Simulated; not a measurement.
## How much do the gradients of KSbO3 depend on the method?

Cell: a computed structure from the Materials Project (it need not be an observed phase).

```
K Sb O
1.0
     0.00000    5.31435    5.31435
     5.31435    0.00000    5.31435
     5.31435    5.31435    0.00000
K Sb O
4 4 12
Direct
  0.62500 0.12500 0.62500
  0.62500 0.62500 0.12500
  0.12500 0.62500 0.62500
  0.62500 0.62500 0.62500
  0.12500 0.62500 0.12500
  0.12500 0.12500 0.62500
  0.62500 0.12500 0.12500
  0.12500 0.12500 0.12500
  0.44577 0.44577 0.05423
  0.19577 0.19577 0.80423
  0.05423 0.44577 0.05423
  0.05423 0.44577 0.44577
  0.44577 0.05423 0.05423
  0.44577 0.05423 0.44577
  0.19577 0.80423 0.19577
  0.80423 0.19577 0.80423
  0.05423 0.05423 0.44577
  0.80423 0.19577 0.19577
  0.19577 0.80423 0.80423
  0.80423 0.80423 0.19577
```

Sites (sets of like atoms) are named by element and the number of their first atom in this list.

First run. Level of theory: DFT, PBE, plane waves and PAW, scalar-relativistic, 420 eV cutoff, Γ-centred 4×4×4 k-points, Fermi–Dirac smearing 0.02 eV.

```json
{"site": "K", "atom": "1", "V_zz (10²¹ V/m²)": "8.57", "η": "0.00"}
{"site": "Sb", "atom": "5", "V_zz (10²¹ V/m²)": "-2.16", "η": "0.00"}
{"site": "O", "atom": "9", "V_zz (10²¹ V/m²)": "12.60", "η": "0.51"}
```

Second run. The same atoms and settings, except that spin–orbit coupling is included (fully relativistic PAW files).

Problem. Given the first result, estimate the second.

Solution. 

```json
{"site": "K", "atom": "1", "V_zz": "8.57", "η": "0.00", "change of V_zz": "0.00"}
{"site": "Sb", "atom": "5", "V_zz": "-2.17", "η": "0.00", "change of V_zz": "-0.01"}
{"site": "O", "atom": "9", "V_zz": "12.63", "η": "0.51", "change of V_zz": "+0.03"}
```

No V_zz moves by more than 0.03. In per cent, |V_zz| changes by 0 on K, +1 on Sb, 0 on O (all sites that start above 0.5).

With these PAW files V_zz is typically within 2 to 3 % of all-electron values, but misses above 10 % occur on Sb.

Time and hardware: of two timed runs behind this (inputs of 20 atoms), the shorter took 25 s of wall time and the longer 3 min, on one thread of Intel Xeon Platinum 8375C (Ice Lake). Launch command: `dft run input.yaml --threads 1 --pin off --max-ram 2560MiB --backend cpu --events-out ev --progress --plain --runs-dir out`. The hosts were shared, so the times are rough. The program was a development build.
